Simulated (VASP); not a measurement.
CdPPd5 under changes of volume

One of the cells (15.873 Å³/atom); the others are scaled copies at fixed shape and fractional positions:

```xyz
7
Lattice="3.9681 0.0000 0.0000 0.0000 3.9681 0.0000 0.0000 0.0000 7.0564" Properties=species:S:1:pos:R:3 pbc="T T T"
Cd    1.9840    1.9840    0.0000
Pd    0.0000    1.9840    2.1220
Pd    1.9840    0.0000    2.1220
Pd    0.0000    1.9840    4.9345
Pd    1.9840    0.0000    4.9345
Pd    0.0000    0.0000    0.0000
P     0.0000    0.0000    3.5282
```

The cell comes from a database or a generator and needn't be the stable form of this composition.

| Quantity | Value |
| --- | --- |
| Program | VASP 6.6.1 |
| Functional | PBE |
| Potentials or basis | VASP PAW PBE potentials, release 64 (Cd, Pd, P) |
| Cutoff | 520 eV |
| k mesh | 7 × 7 × 4 |
| Occupations | fermi-dirac, width 0.05 eV |
| Spin | no spin polarisation |

| volume (Å³/atom) | energy over the lowest point (meV/atom) | pressure (GPa) | largest force (eV/Å) |
| --- | --- | --- | --- |
| 14.628 | 56.69 | 15.6 | 0.088 |
| 14.939 | 30.82 | 11.0 | 0.036 |
| 15.250 | 13.38 | 6.9 | 0.011 |
| 15.873 | 0.00 | 0.1 | 0.095 |
| 16.184 | ? | ? | ? |
| 16.495 | 9.93 | -5.1 | 0.168 |

**Question.** What does the run at 16.184 Å³/atom give?

**Answer.** Energy over the lowest point 2.41 meV/atom; pressure -2.7 GPa; largest force 0.134 eV/Å.

Worked out: A Birch-Murnaghan fit of order 3 (a polynomial in V^(-2/3)) to the other rows has its minimum at 15.89 Å³/atom with B0 = V·E''(V) = 151 GPa and B' = 5.4 at fixed shape and positions, which overstates the stiffness. It gives 2.41 meV/atom at 16.184 Å³/atom, against the run's 2.41, and -dE/dV = -2.6 GPa, against -2.7.

Energies are extrapolated to zero smearing.

Timing: 6 timed runs behind this (PBE equation of state; inputs of 7 atoms) took 96 s to 1.9 min of wall time each (median 1.7 min), on one MPI rank of AMD EPYC 9R14 (Zen 4). Launch command: `mpirun -np 1 vasp_std > vasp.out`. The hosts were shared with other jobs, which can slow a run.
